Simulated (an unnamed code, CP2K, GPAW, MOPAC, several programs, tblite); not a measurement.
# Many methods on one cell: CaO2 (I4/mmm)

CaO2 (I4/mmm) from a database of computed structures, relaxed with r2SCAN in the unnamed code, was computed with several methods. The symmetry is I4/mmm (No. 139, tetragonal); a = 3.268 Å, c = 6.734 Å in the conventional setting, 11.99 Å³ an atom. Ca has 10 O at 2.43–2.62 Å; O has 1 O at 1.49 Å and 5 Ca at 2.43–2.62 Å. Calculated for a static, non-magnetic cell.

```
Ca O
1.0
    -1.63423    1.63423    3.36688
     1.63423   -1.63423    3.36688
     1.63423    1.63423   -3.36688
Ca O
1 2
Direct
  0.50000 0.50000 0.00000
  0.88899 0.88899 0.00000
  0.11101 0.11101 0.00000
```

Gaps and times are for a single point on this cell; volume and bulk modulus come from each method's own relaxation or energy curve at fixed shape, which is too stiff where a cell has free coordinates or axes. Times are rough, from shared hosts (Arm Neoverse V1), and each method has its own mesh and cell size. A dagger marks a closed or tiny gap in a crystal that DFT finds insulating: a failure of the method or a wrong SCF state. A double dagger marks a value from a curve with shape and coordinates held. A star marks a curve whose lowest point is an end point. PM6 (MOPAC), PM7 (MOPAC), GFN1-xTB (tblite), GFN2-xTB (tblite) treat a cluster of cells at its zone centre, which samples few k points: where these miss a band edge, the gap comes out too large for that reason alone. Gaps from k meshes are read at a limited set of points (mesh, symmetry points, PBE's band edges), so each method's own least gap may be somewhat smaller. xTB and the PM methods were fitted mostly to molecules, and can miss a solid's gap by electronvolts. Minimal bases can be far off for gaps. GLLB-SC's gap includes the derivative discontinuity. d marks a direct gap, i an indirect one (no mark: not told apart), a dash a value that wasn't computed or didn't pass its checks.

```
                              method              kind  gap (eV)  own volume (Å³/atom)  bulk modulus (GPa)  atoms computed  processor time
light PBE (260 eV and a coarse mesh)  light plane-wave    3.01 i                     –                   –               3          0.75 s
                                 PBE         semilocal    3.01 i                 12.79                 98‡               3           4.3 s
                         PM6 (MOPAC)    semi-empirical      7.06                     –                   –             108               –
                         PM7 (MOPAC)    semi-empirical     0.00†                     –                   –             108               –
                   GFN1-xTB (tblite)     tight binding     0.00†               10.87*‡               122*‡             108               –
                              r2SCAN         semilocal    3.62 i                 11.99                115‡               3            10 s
                      PBE/SZV (CP2K)       small basis    2.09 i                     –                   –               3               –
                   GFN2-xTB (tblite)     tight binding     0.00†                     –                   –             108               –
                      GLLB-SC (GPAW)   model potential         –                     –                   –               3               –
                     PBE/DZVP (CP2K)       small basis    2.98 i                12.63‡                 99‡               3               –
```

Against r2SCAN (3.62 eV) and with closed or daggered gaps left aside, the nearest gap at the points sampled is that of light PBE (260 eV and a coarse mesh) (-0.61 eV) and the farthest that of PM6 (MOPAC) (+3.44 eV). r2SCAN is only a yardstick of convenience: semilocal gaps usually lie below measured ones, which GLLB-SC and hybrids aim to mend.

Volumes against r2SCAN's: PBE +6.7 %.

Runs without a result: PBE/single zeta (GPAW) (single point).
